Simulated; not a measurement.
# HfSiO4: Se on an O site

Computed with a plane-wave PAW code (scalar-relativistic, PAW set soft_2): PBEsol, no spin polarisation, 420 eV cutoff, k-mesh 2×2×2.

The relaxed host crystal (Kohn–Sham gap 5.37 eV):

```
Hf Si O
1.0
    -3.29101    3.29101    2.98307
     3.29101   -3.29101    2.98307
     3.29101    3.29101   -2.98307
Hf Si O
2 2 8
Direct
  0.00000 0.00000 0.00000
  0.75000 0.25000 0.50000
  0.25000 0.75000 0.50000
  0.50000 0.50000 0.00000
  0.13333 0.31813 0.81521
  0.06813 0.75292 0.68479
  0.06813 0.38333 0.31521
  0.50292 0.31813 0.18479
  0.68187 0.49708 0.81521
  0.61667 0.93187 0.68479
  0.24708 0.93187 0.31521
  0.68187 0.86667 0.18479
```

Supercell of 36 atoms, rows of the matrix [[-1,0,-1],[0,-1,-1],[-1,-1,1]] times the cell vectors; Se on an O site at (0.133, 0.318, 0.815) in fractions of the cell above. Atoms are relaxed at the host's cell.

Distances from the Se atom (Å), by shell of the perfect crystal:

```
shell      perfect crystal    relaxed, charge 0
 1 Si                 1.63                 2.07
 1 Hf                 2.11                 2.33
 1 Hf                 2.25                 2.58
  2 O  2.45 (2.43 to 2.46)  2.64 (2.55 to 2.73)
```

```csv
charge,gap of the cell on the mesh (eV),carriers
0,3.66,none in the bands
```

On this mesh the host's own supercell has a gap of 5.38 eV.

Formation energy of the neutral defect: 7.77 eV, taking atoms from and to the elements' standard states (no corrections for gases), so it belongs to those chemical potentials alone.

Relaxed cell at charge 0:

```
HfSiO4 Se_O charge 0
1.0
     0.0000   -6.5820    0.0000
    -6.5820    0.0000    0.0000
     3.2910    3.2910   -8.9492
Hf Si Se O
6 6 1 23
Direct
  0.3451 0.3392 0.6785
  0.9868 0.9964 0.9928
  0.6750 0.6667 0.3335
  0.0821 0.5833 0.1666
  0.7922 0.2589 0.5179
  0.4135 0.9175 0.8349
  0.5831 0.0840 0.1680
  0.2566 0.7516 0.5032
  0.9249 0.4195 0.8389
  0.5015 0.5020 0.0039
  0.0862 0.1531 0.3061
  0.8380 0.8335 0.6671
  0.4143 0.2140 0.4279
  0.0799 0.8960 0.7920
  0.7472 0.5597 0.1194
  0.6758 0.9526 0.2831
  0.3103 0.6293 0.6263
  0.9869 0.2921 0.9551
  0.6758 0.3306 0.2831
  0.3103 0.9969 0.6263
  0.9869 0.6631 0.9551
  0.3785 0.5628 0.1257
  0.0474 0.2314 0.4629
  0.7064 0.8918 0.7837
  0.0451 0.2866 0.1952
  0.7871 0.9586 0.5480
  0.4408 0.6268 0.8833
  0.3309 0.0286 0.0572
  0.0124 0.6900 0.3800
  0.6813 0.3601 0.7201
  0.6893 0.0173 0.0346
  0.3800 0.6904 0.3808
  0.0554 0.3611 0.7222
  0.4408 0.2565 0.8833
  0.0451 0.9086 0.1952
  0.7871 0.5894 0.5480
```

Caveats: semilocal functionals make gaps too small, which shifts levels too; small supercell, so energies and levels can be off by tenths of an eV; the atoms kept the symmetry of the start, so a distorted state could lie lower.

Selenium fits poorly on the oxygen site. All the listed neighbours move outward, with the Si distance growing from 1.63 to 2.07 Å, yet the Si–Se and Hf–Se contacts remain shorter than typical single bonds. The large selenide ion is therefore still compressed by the stiff silicate framework. The nearby oxygens, at about 2.64 Å, are too far away for normal Se–O bonds and probably add to the repulsion. This strain, together with the exchange of strong Si–O and Hf–O bonds for weaker ones to Se, accounts plausibly for the high formation energy of 7.77 eV.

Se and O are isovalent, so the neutral substitution leaves no carriers in the bands. The gap nevertheless falls from 5.38 to 3.66 eV. The likely reason is that filled Se p states, less tightly bound than O p states, lie above the host valence band. Such states could in principle capture holes, but the neutral cell alone doesn't establish a stable positive charge state.

Timing: 4 of the runs behind this (inputs of 12 to 36 atoms) needed 3.5 to 64 s of wall time each, on 8 threads of Arm Neoverse V1. For example: PBEsol single point (36 atoms), 3.5 s; PBEsol cell relaxation (12 atoms), 24 s; PBEsol relaxation (36 atoms), 64 s. Launch command: `dft run input.yaml --threads 8 --pin off --max-ram 16384MiB --backend cpu --events-out ev --progress --plain --runs-dir out`. Each time covers all that its run computed. The machines were shared, and the program was a development build.
